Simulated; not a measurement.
H2O on a (001) slab of BN (P6_3/mmc (No. 194)), 2 planes, outer planes BN (top) and BN (bottom), 1 a cell of 49.0 Å², relaxed and still whole (its atoms last):

```
CELL_PARAMETERS angstrom
7.51931 0.00000 0.00000
-3.75966 6.51192 0.00000
0.00000 0.00000 22.87452
ATOMIC_POSITIONS crystal
B 0.22222 0.11111 0.34973
B 0.22222 0.44444 0.34973
B 0.22222 0.77778 0.34973
B 0.55556 0.11111 0.34973
B 0.55556 0.44444 0.34973
B 0.55556 0.77778 0.34973
B 0.88889 0.11111 0.34973
B 0.88889 0.44444 0.34973
B 0.88889 0.77778 0.34973
N 0.11111 0.22222 0.34973
N 0.11111 0.55556 0.34973
N 0.11111 0.88889 0.34973
N 0.44444 0.22222 0.34973
N 0.44444 0.55556 0.34973
N 0.44444 0.88889 0.34973
N 0.77778 0.22222 0.34973
N 0.77778 0.55556 0.34973
N 0.77778 0.88889 0.34973
B 0.11183 0.22476 0.49640
B 0.11209 0.55754 0.49621
B 0.11185 0.89046 0.49657
B 0.44624 0.22483 0.49638
B 0.44550 0.55765 0.49616
B 0.44560 0.89100 0.49633
B 0.77889 0.22446 0.49617
B 0.77877 0.55757 0.49611
B 0.77873 0.89101 0.49628
N 0.22329 0.11328 0.49769
N 0.22326 0.44659 0.49596
N 0.22327 0.77991 0.49646
N 0.55663 0.11326 0.49623
N 0.55667 0.44662 0.49579
N 0.55660 0.77989 0.49628
N 0.88991 0.11325 0.49615
N 0.88995 0.44659 0.49617
N 0.88994 0.77991 0.49633
O 0.28029 0.22008 0.63456
H 0.24574 0.14865 0.59720
H 0.26470 0.11643 0.66259
```

Theory: DFT PBE+D3(BJ), scalar-relativistic, plane waves, PAW. Plane waves to 420 eV, a k mesh through Γ of 3×3×1 on the computed 39-atom cell and Gaussian smearing (0.05 eV); no spin polarisation. The cell repeats along c with a dipole correction in the vacuum.

It binds with 0.15 eV a molecule against the clean slab and the free molecule (no zero-point or thermal terms); its shortest contact is H–N 2.29 Å. Take first-order desorption with no barrier to adsorption, no reaction on the face and an assumed prefactor of 10^13 s⁻¹.

(1) How long does a molecule stay at 473 K?

(2) Where does its peak lie in a desorption experiment heated at 2 K/s?

(3) Is this physisorption or chemisorption?

The clean reference is an ideal cut relaxed in this small cell. Real faces with dangling bonds reconstruct or are passivated, and a lower clean face would weaken the binding, shorten τ and lower T_p.

Results:

(1) τ = ν⁻¹·exp(E/k_BT) with k_BT = 0.0408 eV: E/k_BT = 3.7, so τ ≈ 4×10^-12 s. At about one hit a site a second (10⁻⁶ mbar) the coverage is near τ × 1 s⁻¹, so a layer needs more than atmospheric pressure.

(2) The peak obeys E/(k_B·T_p²) = (ν/β)·exp(−E/k_BT_p). Solving gives T_p ≈ 58 K (E/k_BT_p = 29.9). An error of 0.1 eV in E moves it by about 39 K, and larger molecules have larger prefactors, which lowers it.

(3) The tightest contact, H–N 2.29 Å, is 2.24 times the sum of covalent radii, and deformation and lateral interaction add up to 0.00 eV; under 0.01 e cross the plane between them. This is physisorption.

Wall time of the runs, where recorded: PBE+D3(BJ) cell relaxation (4 atoms), 2.4 s on 4 threads; PBE+D3(BJ) single point (3 runs, 3 to 39 atoms), 3.8 to 24 s each on 4 threads; PBE+D3(BJ) relaxation (5 runs, 3 to 39 atoms), 16 s to 13 min each on 1 to 4 threads. They ran on Arm Neoverse V2 or Intel Xeon Platinum 8488C (Sapphire Rapids), where recorded. Launch command of the longest: `dft run input.yaml --threads 4 --pin off --max-ram 10240MiB --backend cpu --events-out ev --progress --plain --runs-dir out`. This isn't a like-for-like benchmark. Some hosts were shared, so the times are rough. The program was a development build.
